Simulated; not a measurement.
Space group Pm-3m (No. 221). a = 4.060 Å, b = 4.060 Å, c = 4.060 Å, α = 90.00°, β = 90.00°, γ = 90.00°
| atom | site | symmetry | x | y | z |
| --- | --- | --- | --- | --- | --- |
| Ba | 1b | m-3m | 0.5000 | 0.5000 | 0.5000 |
| Mo | 1a | m-3m | 0.0000 | 0.0000 | 0.0000 |
| O | 3d | 4/mm.m | 0.0000 | 0.5000 | 0.0000 |

Equation of state of this BaMoO$_{3}$ structure (not necessarily the ground state), with shape and atoms relaxed at each volume where symmetry leaves them free. It has no gap at any of these volumes. Computed with DFT PBE, scalar-relativistic, plane waves, PAW.

Plane waves to 420 eV, a k mesh through Γ of 10×10×10 on the computed 5-atom cell and Gaussian smearing (0.10 eV); no spin polarisation.

```csv
V (Å³/atom),E − E(largest V) (meV/atom),P (GPa)
11.776,73.58,30.37
12.177,9.97,20.77
12.579,-31.62,12.67
12.980,-54.52,5.83
13.381,-61.62,0.05
13.783,-55.38,-4.84
14.184,-37.88,-8.97
14.720,0.00,-13.48
```

Question: Fit a third-order Birch–Murnaghan equation to E(V).

Answer: V0 = 13.38 Å³/atom, B0 = 177 GPa, B0' = 4.6.

Spin-orbit coupling is left out, which matters for the bands of heavy elements. Spin polarisation was left out, and a magnetic state may lie lower.

Symmetry holds off the tilts and polar distortions that many cubic perovskites undergo.

Wall-clock times with 5 atoms in the input, where recorded: PBE single point (7 runs), 6 to 8.6 s each; PBE cell relaxation, 29 s. They ran on one thread of Intel Xeon Platinum 8375C (Ice Lake). The times give a sense of scale, and aren't a controlled comparison. The hosts were shared with other jobs. The program was a development build.
